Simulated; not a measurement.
Mg2Ge:

```
Ge Mg
1.0
     0.00000    3.18900    3.18900
     3.18900    0.00000    3.18900
     3.18900    3.18900    0.00000
Ge Mg
1 2
Direct
  0.00000 0.00000 0.00000
  0.75000 0.75000 0.75000
  0.25000 0.25000 0.25000
```

Below is the output of the program for this cell. Logs are shortened: lines on timing, memory, paths and dates and some standing lists are left out, and cuts for length are marked.

```text
Warning: RAYON_NUM_THREADS=2 ignored (pool sized by the plan → 2); use --threads N
Engine: dft, x86_64-unknown-linux-gnu
Pseudopotentials: kind: paw
Pseudopotential: Ge, paw, valence charge 14, recommended cutoff 420 eV (normal), Ge.paw
Pseudopotential: Mg, paw, valence charge 10, recommended cutoff 420 eV (normal), Mg.paw
Functional definition: PBE
  parameter kappa = 0.804
  parameter beta = 0.06672455060314922
  exchange = pbe_x(kappa = kappa, mu = beta*pi^2/3)
  correlation = pbe_c(beta = beta)
Crystal: 3 atoms, lattice volume = 64.862 Å³
Basis set: ecut = 420 eV, 1243 PW (Γ), exchange–correlation on 64×64×64 points (8 copies of the dense FFT grid, shifted against one another)
Bands: 21, of which v1, the nominal top of the filled ones, is band 17 counted from 1 (16 counted from 0)
Symmetry: 48 space group operations
Space group: Fm-3m (ITA 225), of the structure as read, at distance tolerance 4.0e-5 Å
k-points: 20 of 343
Non-local potential: Ge, projectors of the file, l = 0: 2, l = 1: 2, l = 2: 3, l = 3: 1
Non-local potential: Mg, projectors of the file, l = 0: 3, l = 1: 2, l = 2: 1
PAW form: soft (Blöchl's): semilocal exchange-correlation on the pseudo side does not see the compensation charge
PAW one-centre angular grid: Ge, 590 points (default); XC on 64 Gauss nodes
PAW one-centre angular grid: Mg, 110 points (default); XC on 64 Gauss nodes
Initial density: superposition of atomic densities (neutral atoms: chi_scale 0, normalization atom), corrected by the library's trained network
Initial wavefunctions: pseudopotential atomic-orbital guess
Functional: x = pbe(κ = 0.804, μ = 0.2195149727645171), c = pbe(β = 0.06672455060314922)
SCF iter   1: F=—  HF=-8143.410555 eV  |F-HF|=—  |Δ(HF+E_count)|=         —  Δρ=4.43e-3  dr2=3.34e-2  ethr=1.77e-3  ⟨swp⟩=6.0  Hψ=1851  notcnv=0
preconditioner: auto → none  [insulator: Δε(μ)=0.205 eV  Ē_g=7.379 eV  σ=0.018 eV  W_gap=1.00  n_scr=14 (ndim 8)  ℏωp=13.0 eV  f_vac=0.038  D(μ)=0.00/eV (n_scr^D=0)  ε∞_Penn≈4.1]
SCF iter   2: F=—  HF=-8143.401335 eV  |F-HF|=—  |Δ(HF+E_count)|=   9.22e-3  Δρ=1.33e-3  dr2=1.20e-3  ethr=9.82e-5  ⟨swp⟩=2.2  Hψ=740  notcnv=0
SCF iter   3: F=—  HF=-8143.401290 eV  |F-HF|=—  |Δ(HF+E_count)|=   4.45e-5  Δρ=7.46e-4  dr2=3.01e-4  ethr=3.53e-6  ⟨swp⟩=2.0  Hψ=676  notcnv=0
SCF iter   4: F=—  HF=-8143.401364 eV  |F-HF|=—  |Δ(HF+E_count)|=   7.36e-5  Δρ=1.76e-4  dr2=2.18e-5  ethr=8.85e-7  ⟨swp⟩=2.0  Hψ=600  notcnv=0
SCF iter   5: F=—  HF=-8143.401364 eV  |F-HF|=—  |Δ(HF+E_count)|=   4.49e-8  Δρ=1.81e-5  dr2=1.42e-7  ethr=6.40e-8  ⟨swp⟩=2.0  Hψ=600  notcnv=0
SCF iter   6: F=-8143.401364 eV  HF=-8143.401364 eV  |F-HF|=1.05e-8  |Δ(HF+E_count)|=   2.07e-7  Δρ=3.72e-6  dr2=5.97e-9  ethr=2.94e-10  ⟨swp⟩=5.2  Hψ=1688  notcnv=0
SCF 1 converged in 6 iterations: F = -8143.401364 eV  dr2 = 5.97e-9
  greatest PAW one-centre occupation: 1.000 electrons in one spin orbital (limit 2), on the Mg atom at site 2 (counted from 0), in its partial waves of l = 0
SCF converged after 6 iterations
Free energy (F): -8143.401364 eV
Harris-Foulkes:  -8143.401364 eV  (|F-HF|=1.05e-8)
Internal energy: -8143.401364 eV  (E = F + TS)
E sigma→0 (E₀):  -8143.401364 eV
Fermi energy:    7.069580 eV
--- Per-component energies (eV) ---
  E_band       = -851.083707
  E_kinetic    = 263.460147
  E_local      = -5735.450375  (includes V_loc(G=0)·N_el)
  E_nonlocal   = 609.308708
  E_hartree    = 2260.614677
  E_xc         = -133.900158
  E_vxc        = -139.955593  (∫ρ·V_xc dr)
  E_paw        = -2604.904136  (= ΣΔE_a)
  E_vpaw       = -369.676396  (= ΣTr[D̂ρ^β])
  E_aug_tail   = 0.000324  (compensation charges beyond the density's cutoff)
  E_ewald      = -2802.530551
  E_smearing   = -0.000000  (= −TS)
  E_closure    = 0.000000  (closes the sum)
  Σ components = -8143.401364   (vs F -8143.401364, Δ=0.00e0)
--- Forces (eV/Å), atoms counted from 1 ---
  atom   1  Ge    -0.00000000     0.00000000     0.00000000
  atom   2  Mg     0.00000000     0.00000000    -0.00000000
  atom   3  Mg     0.00000000     0.00000000    -0.00000000
  max |Σ_I F_I| component: 3.93e-17 eV/Å
--- Stress (GPa, compression-positive) ---
        1.025440       0.000000      -0.000000
        0.000000       1.025440      -0.000000
        0.000000      -0.000000       1.025440
  P = ⅓ Tr σ = 1.0254 GPa (10.254 kbar)
--- Band table (eV; the first three rows and the last of 20) ---
  k-point 0: bands = ["-69.1564", "-69.1535", "-35.9158", "-35.9158", "-35.9158", "-35.9019", "-35.9019", "-35.9019", "-16.7232", "-16.7232", "-16.7232", "-16.7058", "-16.7058", "-2.8258", "6.9299", "6.9299", "6.9299", "7.9903", "9.7586", "9.7586", "9.7586"]
  k-point 1: bands = ["-69.1562", "-69.1536", "-35.9151", "-35.9151", "-35.9151", "-35.9027", "-35.9026", "-35.9026", "-16.7232", "-16.7230", "-16.7230", "-16.7057", "-16.7057", "-2.6562", "5.3417", "6.7334", "6.7334", "8.5927", "10.0953", "10.0953", "10.4198"]
  k-point 2: bands = ["-69.1558", "-69.1540", "-35.9134", "-35.9132", "-35.9132", "-35.9048", "-35.9046", "-35.9046", "-16.7232", "-16.7225", "-16.7225", "-16.7056", "-16.7056", "-2.1958", "3.5065", "6.4127", "6.4127", "8.2507", "10.1071", "10.1071", "12.0075"]
  k-point 19: bands = ["-69.1550", "-69.1549", "-35.9185", "-35.9173", "-35.9110", "-35.9070", "-35.9008", "-35.8997", "-16.7232", "-16.7224", "-16.7212", "-16.7060", "-16.7051", "-1.1362", "3.1010", "3.2635", "4.6638", "8.8801", "10.6084", "11.2395", "11.4657"]
```

Q: Write the input and the command behind it.

A: Single point with PBE, no spin polarisation. The files as run (others can give the same):

input.yaml
```yaml
crystal:
  lattice:
    - [0.0, 3.189, 3.189]
    - [3.189, 0.0, 3.189]
    - [3.189, 3.189, 0.0]
  atoms:
    - { symbol: Ge, position: [0.0, 0.0, 0.0] }
    - { symbol: Mg, position: [0.75, 0.75, 0.75] }
    - { symbol: Mg, position: [0.25, 0.25, 0.25] }
hamiltonian:
  xc: pbe
  pseudopotentials: { kind: paw }
kpoints:
  mp_grid: { grid: [7, 7, 7] }
scf:
  occupations: { method: gaussian, width: 0.018 }
output:
  forces: true
  stress: true
  eigenvalues: true
```

Potentials or basis: built-in PAW.
Command:
```bash
$ dft run input.yaml --threads 2 --pin off --max-ram 5632MiB --backend cpu --events-out ev --progress --plain --runs-dir out
```

Caveat: odd divisions of the mesh miss points on the zone boundary, where band edges often lie, so the gap on the mesh can be too wide.
